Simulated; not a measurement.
The cell is a 3-atom cell of MgCl2 started from a crystallographic database; cell and atoms were relaxed with r2SCAN+rVV10. It is trigonal, R-3m (No. 166); conventional cell a = 3.625 Å, c = 17.537 Å, 22.17 Å³ an atom. Mg is surrounded by 6 Cl at 2.50 Å; Cl is surrounded by 3 Mg at 2.50 Å.

4 runs of the program on this cell differ in the functional (and in the settings that go with it). Levels are in eV from each run's valence top; v1 is the last filled band, c1 the first empty one.

Run A, mean stress +0.8 GPa (compression positive):

| point | v2 | v1 | c1 | c2 |
| --- | --- | --- | --- | --- |
| Γ | -0.28 | 0.00 | 7.70 | 9.13 |
| T | -0.37 | -0.37 | 8.88 | 9.26 |
| H₂ | -0.81 | -0.80 | 9.99 | 10.91 |
| L | -1.17 | -0.83 | 9.19 | 10.38 |

Run B, mean stress -1.9 GPa (compression positive):

| point | v2 | v1 | c1 | c2 |
| --- | --- | --- | --- | --- |
| Γ | -0.28 | 0.00 | 5.17 | 6.66 |
| T | -0.37 | -0.37 | 6.33 | 6.76 |
| H₂ | -0.77 | -0.76 | 7.41 | 8.39 |
| L | -1.12 | -0.80 | 6.67 | 7.86 |

Run C, mean stress +3.3 GPa (compression positive):

| point | v2 | v1 | c1 | c2 |
| --- | --- | --- | --- | --- |
| Γ | -0.28 | 0.00 | 14.45 | 15.86 |
| T | -0.40 | -0.40 | 15.88 | 15.99 |
| H₂ | -0.98 | -0.96 | 17.11 | 17.61 |
| L | -1.40 | -0.96 | 16.12 | 17.14 |

Run D, mean stress +0.4 GPa (compression positive):

| point | v2 | v1 | c1 | c2 |
| --- | --- | --- | --- | --- |
| Γ | -0.28 | 0.00 | 8.55 | 9.97 |
| T | -0.38 | -0.38 | 9.76 | 10.10 |
| H₂ | -0.84 | -0.82 | 10.90 | 11.77 |
| L | -1.20 | -0.85 | 10.07 | 11.24 |

Q: Match the runs to LDA, DDH-PBE0, PBE0, Hartree-Fock.

A: A is PBE0, B is LDA, C is Hartree-Fock, D is DDH-PBE0. In order of the gap: LDA 5.17, PBE0 7.70, DDH-PBE0 8.55, Hartree-Fock 14.45 eV.

Spin-unpolarised throughout; all numbers are computed.

The program warns that its thresholds are loose for a hybrid's stress.

Timing: 8 timed runs behind this (inputs of 3 atoms) took 2.1 s to 2.2 min of wall time each (median 41 s), on 2 threads of Arm Neoverse V1. For example: LDA single point, 2.1 s; PBE band structure, 3.5 s; r2SCAN+rVV10 relaxation, 27 s; PBE0 single point, 1.7 min. Launch command: `dft run input.yaml --threads 2 --pin off --max-ram 2211MiB --backend cpu --events-out ev --progress --plain --runs-dir out`. The times give a sense of scale, and aren't a controlled comparison. The hosts were shared, so the times are rough. The program was a development build.
